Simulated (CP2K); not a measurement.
# YCu under changes of volume

One of the cells (20.677 Å³/atom); the others are scaled copies at fixed shape and fractional positions:

```
Y Cu
1.0
     3.45812    0.00000    0.00000
     0.00000    3.45812    0.00000
     0.00000    0.00000    3.45812
Y Cu
1 1
Direct
  0.00000 0.00000 0.00000
  0.50000 0.50000 0.50000
```

The cell comes from a database or a generator and needn't be the stable form of this composition.

| Item | Value |
| --- | --- |
| Program | CP2K 2026.2 |
| Functional | PBE |
| Potentials or basis | POTENTIAL_UZH Y GTH-PBE-q11, Cu GTH-PBE-q11; TZVP-MOLOPT-PBE-GTH basis |
| Density cutoff | 6123 eV |
| k mesh | 8 × 8 × 8 |
| Occupations | fermi-dirac, width 0.05 eV |
| Spin | no spin polarisation |

```csv
volume (Å³/atom),energy over the lowest point (meV/atom),pressure (GPa)
19.436,?,?
19.850,17.81,4.9
20.264,7.67,3.1
20.677,1.87,1.5
21.091,0.00,0.0
21.504,1.68,-1.3
21.918,6.59,-2.5
```

Question: What does the run at 19.436 Å³/atom give?

Answer: Energy over the lowest point 32.73 meV/atom; pressure 6.8 GPa.

Worked out: A Birch-Murnaghan fit of order 3 (a polynomial in V^(-2/3)) to the other rows has its minimum at 21.10 Å³/atom with B0 = V·E''(V) = 70 GPa and B' = 4.0. It gives 32.76 meV/atom at 19.436 Å³/atom, against the run's 32.73, and -dE/dV = 6.8 GPa, against 6.8.

Energies are extrapolated to zero smearing.

Caveats: the basis of atomic orbitals isn't converged, which shifts pressures, moduli and gaps.

Cost: 7 timed runs behind this (PBE single point; inputs of 2 atoms) needed 83 s to 4.3 min of wall time each (median 1.8 min), on one thread of Intel Xeon Platinum 8488C (Sapphire Rapids). Launch command: `OMP_NUM_THREADS=1 cp2k.psmp -i ycu_eos.inp -o ycu_eos.out`. The hosts were shared with other jobs.
